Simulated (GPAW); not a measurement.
The system is ZrTiN2.

```
Zr Ti N
1.0
     3.15874    0.00000    0.00000
     0.00000    3.15874    0.00000
     0.00000    0.00000    4.45966
Zr Ti N
1 1 2
Direct
  0.00000 0.00000 0.00000
  0.50000 0.50000 0.50000
  0.50000 0.50000 0.00000
  0.00000 0.00000 0.50000
```

The cell comes from a database or a generator and needn't be the stable form of this composition.

Base run:

* Program: GPAW 26.7.0
* Functional: revPBE
* Potentials or basis: the program's PAW data sets (release 1.2.1) made for this functional
* Cutoff: 800 eV
* Basis: pw
* k mesh: 8 × 8 × 6
* Occupations: improved-tetrahedron-method
* Spin: no spin polarisation

Its results: band gap on the k mesh none (metal or under the smearing width); pressure -0.6 GPa.

The run is repeated on the same cell with these changes: functional from revPBE to LDA; occupations from improved-tetrahedron-method to gaussian, width 0.1 eV. What comes out?

Band gap on the k mesh none (metal or under the smearing width); pressure -17.0 GPa.

Caveats: so large a pressure means that the cell lies far from this level's equilibrium, or that cutoff or potentials fall short (some runs).

Of two timed runs behind this (inputs of 4 atoms), the shorter needed 90 s of wall time and the longer 4.7 min, on one thread of Arm Neoverse V2. For example: LDA single point, 90 s. The hosts were shared with other jobs.
